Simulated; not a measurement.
MgO2 (Pa-3) from a database of computed structures was put through the program (plane waves). The cell was relaxed beforehand with r2SCAN.

The cell:
```xyz
12
Lattice="4.8340 0.0000 0.0000 0.0000 4.8340 0.0000 0.0000 0.0000 4.8340" Properties=species:S:1:pos:R:3 pbc="T T T"
Mg    0.0000    2.4170    2.4170
Mg    2.4170    2.4170    0.0000
Mg    2.4170    0.0000    2.4170
Mg    0.0000    0.0000    0.0000
O     1.9875    0.4295    4.4045
O     0.4295    4.4045    1.9875
O     4.4045    1.9875    0.4295
O     2.8464    2.8464    2.8464
O     1.9875    1.9875    1.9875
O     0.4295    2.8464    4.4045
O     4.4045    0.4295    2.8464
O     2.8464    4.4045    0.4295
```

Main lines of the log:
```
scf.n_extra_bands = 7 over 44 filled bands (N_el = 88.0): the run solves 51 bands
Functional definition: HSE06
Crystal: 12 atoms, lattice volume = 112.958 Å³
Basis set: ecut = 420 eV, 2205 PW (Γ)
Symmetry: 24 space group operations
Space group: Pa-3 (ITA 205)
k-points: 11 of 64
[warm-up without exact exchange]
SCF 1 stopped early in 3 iterations: F = -12235.025553 eV  dr2 = 4.04e-4
[exact exchange on]
Exchange kernel: α = 0.2500, screened, ω = 0.2079 Å⁻¹, Wigner–Seitz truncation, v(0) = 1044.6496 eV·Å³, q-mesh 4×4×4
preconditioner: auto → none  [insulator: Δε(μ)=6.325 eV  ℏωp=26.1 eV]
SCF 2 stopped early in 7 iterations: F = -12234.383269 eV  dr2 = 7.07e-7
hybrid outer 1: dexx = +2.851e-2 eV, tail = 2.01e-4 eV
SCF 3 converged in 4 iterations: F = -12234.383457 eV  dr2 = 3.08e-9
hybrid outer 2: dexx = +1.700e-6 eV, tail = 8.89e-8 eV, Δε = 3.06e-3 eV, ΔF = 7.45e-3 eV/Å
SCF 4 converged in 2 iterations: F = -12234.383458 eV  dr2 = 2.85e-10
hybrid outer 3: dexx = +1.100e-9 eV, tail = 6.98e-10 eV, Δε = 8.76e-5 eV, ΔF = 2.08e-5 eV/Å
hybrid SCF converged: 3 outer / 13 inner (+3 warm-up)
Free energy (F): -12234.383458 eV
Fermi energy:    5.637334 eV
--- Per-component energies (eV) ---
  E_band       = -1553.737427
  E_kinetic    = 1719.548519
  E_local      = -8037.128262
  E_nonlocal   = 755.526995
  E_hartree    = 2774.218580
  E_xc         = -571.061515
  E_vxc        = -723.604239
  E_exx        = -361.129579
  E_paw        = -2206.964942
  E_vpaw       = -94.277965
  E_ewald      = -6307.060072
  E_core_change = -0.352803
--- Forces (eV/Å), atoms counted from 1 ---
  atom   1  Mg      0.00000      0.00000      0.00000
  atom   2  Mg      0.00000      0.00000      0.00000
  atom   3  Mg      0.00000      0.00000      0.00000
  atom   4  Mg      0.00000      0.00000      0.00000
  atom   5  O       0.42640    -0.42640      0.42640
  atom   6  O     -0.42640      0.42640      0.42640
  atom   7  O       0.42640      0.42640    -0.42640
  atom   8  O     -0.42640    -0.42640    -0.42640
  atom   9  O       0.42640      0.42640      0.42640
  atom  10  O     -0.42640    -0.42640      0.42640
  atom  11  O       0.42640    -0.42640    -0.42640
  atom  12  O     -0.42640      0.42640    -0.42640
--- Stress (GPa, compression-positive) ---
       -1.293262       0.000000       0.000000
        0.000000      -1.293262       0.000000
        0.000000       0.000000      -1.293262
  P = ⅓ Tr σ = -1.2933 GPa (-12.933 kbar)
--- Band table (eV; the first three rows and the last of 11) ---
  k-point 0: bands = […, 3.6433, 5.1379, 5.1379, 5.1379, 5.6373, 5.6373, 12.8494, 12.8494, 12.8494, 12.9113, …]
  k-point 1: bands = […, 4.1311, 5.0799, 5.1016, 5.2917, 5.4209, 5.6166, 12.2504, 12.5378, 12.7506, 12.8245, …]
  k-point 2: bands = […, 4.7570, 4.7570, 4.9099, 4.9099, 5.5131, 5.5131, 12.0914, 12.0914, 12.6924, 12.6924, …]
  k-point 10: bands = […, 4.8931, 4.8931, 5.0528, 5.0528, 5.0528, 5.0528, 12.7851, 12.7851, 12.7851, 12.7851, …]
```

bands.tsv, columns around the gap (it counts bands from 0):
```tsv
# k_distance	band_39	band_40	band_41	band_42	band_43	band_44	band_45	band_46	band_47
# fermi_ev = 5.637334
# [0, 0, 0] at k_distance = 0.000000
# [0, 0.5, 0] at k_distance = 0.649897
# [0.5, 0.5, 0] at k_distance = 1.299793
# [0.5, 0.5, 0.5] at k_distance = 1.949690
# [0.5, 0, 0] at k_distance = 2.868783
# [-0.020833, 0, 0] at k_distance = 3.545758
# [0.229167, 0.234375, 0.234375] at k_distance = 4.085389
# [0, 0.4, 0] at k_distance = 4.562752
# levels_relative_to = fermi_ev
0.000	-0.499	-0.499	-0.499	0.000	0.000	7.212	7.212	7.212	7.274
0.650	-0.880	-0.727	-0.727	-0.124	-0.124	6.454	6.454	7.055	7.055
1.300	-0.695	-0.510	-0.510	-0.510	-0.510	6.746	6.746	6.746	6.746
1.950	-0.744	-0.585	-0.585	-0.585	-0.585	7.148	7.148	7.148	7.148
2.869	-0.880	-0.727	-0.727	-0.124	-0.124	6.454	6.454	7.055	7.055
3.546	-0.500	-0.499	-0.498	-0.001	0.000	7.203	7.210	7.211	7.273
4.085	-0.563	-0.457	-0.454	-0.253	-0.250	6.354	6.980	6.984	7.122
4.563	-0.663	-0.651	-0.571	-0.202	-0.069	6.417	6.595	7.052	7.095
```
In order the rows are Γ, X, M, R, X₁, Γ–X (0.04), (0.229, 0.234, 0.234), Γ–X (0.80).

Question: Write the input file that gave this output.

Answer:
```yaml
crystal:
  # lattice and atoms as above
kpoints:
  mp_grid: { grid: [4, 4, 4] }
  band_path:
    path:
      - [0.0, 0.0, 0.0]
      - [0.0, 0.5, 0.0]
      - [0.5, 0.5, 0.0]
      - [0.5, 0.5, 0.5]
      - [0.5, 0.0, 0.0]
      - [-0.020833, 0.0, 0.0]
      - [0.229167, 0.234375, 0.234375]
      - [0.0, 0.4, 0.0]
    npoints: 1
hamiltonian:
  xc: hse06
scf:
  occupations: { method: fixed }
  n_extra_bands: 7
output:
  forces: true
  stress: true
  eigenvalues: true
```
A single point prints forces and stress when the output block asks for them. The exchange loop and the term E_exx show exact exchange. Not every key shows in the log; this is the file that was used, less any keys that only write grids.

It took 39 s on 1 × NVIDIA H100 80GB HBM3 with 2 threads of AMD EPYC 7R13 Processor (Zen 3), on a shared host, load about 1.7 per core; peak host memory 2.3 GiB.

Calculated for a static, non-magnetic cell.

The program warns that its thresholds are loose for a hybrid's stress.

The meshes of the hybrids are coarse, so their gaps aren't converged to the digits shown.
